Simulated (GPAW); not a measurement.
Write an ASE script for GPAW 26.7.0 that does the following.

```
Task                : single point
Functional          : PBE
Potentials or basis : GPAW PAW data sets (gpaw-data 1.2.1)
Cutoff              : 600 eV
Basis               : pw
k mesh              : 9 × 9 × 9
Occupations         : gaussian, width 0.03 eV
Spin                : no spin polarisation
Maxiter             : 150
```

The structure of ZrS lies in POSCAR:

```
ZrS
1.0
    0.0000000000      2.6250000000      2.6250000000
    2.6250000000      0.0000000000      2.6250000000
    2.6250000000      2.6250000000      0.0000000000
Zr S
1 1
Direct
    0.0000000000      0.0000000000      0.0000000000
    0.5000000000      0.5000000000      0.5000000000
```

The input as run:

run.py

```python
from ase.dft.bandgap import bandgap
from ase.io import read, write
from ase.units import GPa
from gpaw import GPAW, PW

atoms = read('POSCAR')

calc = GPAW(mode=PW(600),
            xc='PBE',
            kpts={'size': (9, 9, 9), 'gamma': True},
            occupations={'name': 'methfessel-paxton', 'order': 0, 'width': 0.03},
            nbands=19,
            convergence={'density': 1e-05, 'energy': 1e-05},
            maxiter=150,
            txt='gpaw.txt')
atoms.calc = calc
energy = atoms.get_potential_energy()
forces = atoms.get_forces()
stress = atoms.get_stress()
calc.write('gs.gpw')
write('result.traj', atoms)
print(f'Energy: {energy:.6f} eV')
print('Forces (eV/A):')
print(forces.round(4))
print('Stress (GPa):', (stress / GPa).round(3))
print('Fermi level:', round(calc.get_fermi_level(), 4), 'eV')
print(f'Gap: {bandgap(calc)[0]:.4f} eV, direct: {bandgap(calc, direct=True)[0]:.4f} eV')
```

Potentials or basis: GPAW PAW data sets (gpaw-data 1.2.1), pw.

The run is started by

```console
$ OMP_NUM_THREADS=1 python run.py
```

Results of the run:

```
Pressure               : -2.3 GPa
Band gap on the k mesh : none (metal or under the smearing width)
```

It took 14 s on 1 thread of Arm Neoverse V2, on a shared host, peak memory 0.15 GiB.
